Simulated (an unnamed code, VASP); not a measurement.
**Two plane-wave programs on Na2S**

```
Na S
1.0
     0.00000    3.26300    3.26300
     3.26300    0.00000    3.26300
     3.26300    3.26300    0.00000
Na S
2 1
Direct
  0.25000 0.25000 0.25000
  0.75000 0.75000 0.75000
  0.00000 0.00000 0.00000
```

Alike in both runs: task single point; functional PBE; k mesh 6 × 6 × 6; occupations gaussian, width 0.1 eV; no spin polarisation.

```csv
,VASP,unnamed code
version,VASP 6.6.1,unnamed code
potentials or method,"VASP PAW PBE potentials, release 64 (Na_pv, S)","scalar-relativistic, plane waves, PAW"
plane-wave cutoff (eV),520,420
valence electrons in the cell,20,24
```

```csv
,VASP,unnamed code,unnamed code less VASP
gap on the k mesh at the Fermi level (eV),2.51,2.51,+0.002
least direct gap on the mesh (eV),2.51,2.51,+0.002
pressure (GPa),0.6,0.6,-0.04
```

The two sets of potentials don't hold the same shells in valence.

Expect the measured gap to be larger: semilocal functionals such as PBE lack the derivative discontinuity.

How long it took:

- unnamed code: 0.32 s of wall time on 4 threads of an Intel Xeon 6975P-C (Granite Rapids), started by `dft run input.yaml --threads 4 --pin off --max-ram 9216MiB --backend cpu --events-out ev --progress --plain --runs-dir out`.

Each run was timed once on a shared host, so it is rough. A time includes anything else that the run computed. The unnamed code was a development build. These times show the scale of the cost.
